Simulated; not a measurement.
ZrRh: changes ranked by their effect on the pressure

```yaml
crystal:
  lattice:
    - [3.28272, 0.00000, 0.00000]
    - [0.00000, 3.28272, 0.00000]
    - [0.00000, 0.00000, 3.28272]
  atoms:
    - { symbol: Zr, position: [0.50000, 0.50000, 0.50000] }
    - { symbol: Rh, position: [0.00000, 0.00000, 0.00000] }
```

Atoms are numbered in the order listed.

The cell is the one relaxed in the Materials Project (mp-2808), not relaxed further here; entries there can be hypothetical.

Spin polarisation is left out, and whether a magnetic state lies lower isn't shown here.

Theory: DFT, r2SCAN, all-electron LAPW, scalar-relativistic.

Sampling and basis: a Γ-centred 12×12×12 k mesh, Fermi–Dirac smearing of 0.05 eV, basis error target 1 meV/atom, no spin polarisation.

In this reference run the pressure is -0.5 GPa (positive in compression). Each change below is made alone, on the same k mesh, with fractional coordinates held unless an atom is moved; x, y and z are the Cartesian axes.

**Question.** Order the changes by the shift of the pressure, most negative first.
A. no relativity
B. volume scaled by 0.98
C. volume scaled by 1.02
D. functional pbe
E. functional pbesol
F. functional lda

**Answer.** F (-8.2 GPa), E (-4.1 GPa), C (-3.3 GPa), D (+2.2 GPa), A (+3.2 GPa), B (+3.6 GPa).

Run times: 7 timed runs behind this (inputs of 2 atoms) needed 15 to 20 s of wall time each (median 16 s), on one thread (processor not recorded). The program was a development build.
